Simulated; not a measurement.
**Au: the effect of target pressure**

Au:

```
CELL_PARAMETERS angstrom
-1.65727 1.65727 1.65727
1.65727 -1.65727 1.65727
1.65727 1.65727 -1.65727
ATOMIC_POSITIONS crystal
Au 0.00000 0.00000 0.00000
```

This isn't the form of Au at room conditions, which is fcc.

Alike in all runs:

| Property | Result |
| --- | --- |
| Program | unnamed code |
| Task | relaxation of cell and atoms |
| Functional | PBEsol |
| Potentials or basis | all-electron LAPW, scalar-relativistic |
| Basis error allowed | 0.001 eV/atom |
| k mesh | 11 × 11 × 11 |
| Occupations | fermi-dirac, width 0.05 eV |
| Spin | no spin polarisation |

Each run relaxes the cell or the atoms first.

One run gave: relaxed volume 17.08 Å³/atom. Which target pressure did it use?
A. 0 GPa
B. 5 GPa
C. 30 GPa
D. 10 GPa
E. 20 GPa

A.

```tsv
target pressure	relaxed volume (Å³/atom)
0 GPa	17.08
5 GPa	16.63
10 GPa	16.24
20 GPa	15.61
30 GPa	15.10
```

Caveats: the volume moved by over 15 % (some runs).

Cost: 5 timed runs behind this (PBEsol cell relaxation) took 25 to 33 s of wall time each (median 32 s), on one thread of Arm Neoverse V1. The hosts were shared, and the program was a development build.
